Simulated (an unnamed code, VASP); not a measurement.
## Two plane-wave programs on SnS

Contents of INCAR:

```
SYSTEM = SnS
ALGO = Normal
EDIFF = 1E-7
ENCUT = 520
GGA = PE
ISIF = 2
ISMEAR = -1
LASPH = .True.
LCHARG = .False.
LREAL = .False.
LWAVE = .False.
NBANDS = 17
NELM = 80
PREC = Accurate
SIGMA = 0.05
```

File KPOINTS:

```
k-points
0
Gamma
  8 8 8
  0 0 0
```

File POSCAR:

```
SnS
1.0
    0.0000000000      2.9192058577      2.9192058577
    2.9192058577      0.0000000000      2.9192058577
    2.9192058577      2.9192058577      0.0000000000
Sn S
1 1
Direct
    0.5000000000      0.5000000000      0.5000000000
    0.0000000000      0.0000000000      0.0000000000
```

The input input.yaml:

```yaml
crystal:
  lattice:
    - [0.0, 2.9192058577, 2.9192058577]
    - [2.9192058577, 0.0, 2.9192058577]
    - [2.9192058577, 2.9192058577, 0.0]
  atoms:
    - { symbol: Sn, position: [0.5, 0.5, 0.5] }
    - { symbol: S, position: [0.0, 0.0, 0.0] }
hamiltonian:
  xc: pbe
  pseudopotentials: { kind: paw }
kpoints:
  mp_grid: { grid: [8, 8, 8] }
scf:
  occupations: { method: fermi_dirac, width: 0.05 }
output:
  forces: true
  stress: true
  eigenvalues: true
```

Change from the starting cell: volume scaled by 1.02.

Alike in both runs: task single point; functional PBE; k mesh 8 × 8 × 8; occupations fermi-dirac, width 0.05 eV; no spin polarisation.

```csv
,VASP,unnamed code
version,VASP 6.6.1,unnamed code
potentials or method,"VASP PAW PBE potentials, release 64 (Sn_d, S)",unnamed-code PAW
plane-wave cutoff (eV),520,420
valence electrons in the cell,20,20
```

```tsv
	VASP	unnamed code	unnamed code less VASP
gap on the k mesh at the Fermi level (eV)	0.53	0.53	+0.001
least direct gap on the mesh (eV)	0.53	0.53	+0.001
pressure (GPa)	0.1	0.2	+0.06
```

The functional is the same, so the differences come from potentials, cutoffs and numerics.

Caveats: spin-orbit coupling is left out, which moves the levels of the heavy elements. A k mesh can miss the band edges.

Cost of the runs:

|  | VASP | unnamed code |
| --- | --- | --- |
| wall time | not given | 1.6 s |
| run on | 1 core | 1 thread |
| processor | Intel Xeon Platinum 8488C (Sapphire Rapids) | Intel Xeon at 2.3 GHz |
| launch command | `mpirun -np 1 vasp_std > vasp.out` | `dft run input.yaml --threads 1 --pin off --max-ram 3584MiB --backend cpu --events-out ev --progress --plain --runs-dir out` |

Each run was timed once on a host shared with other jobs, which can slow it. A run may also have computed things that aren't shown. The unnamed code was a development build.
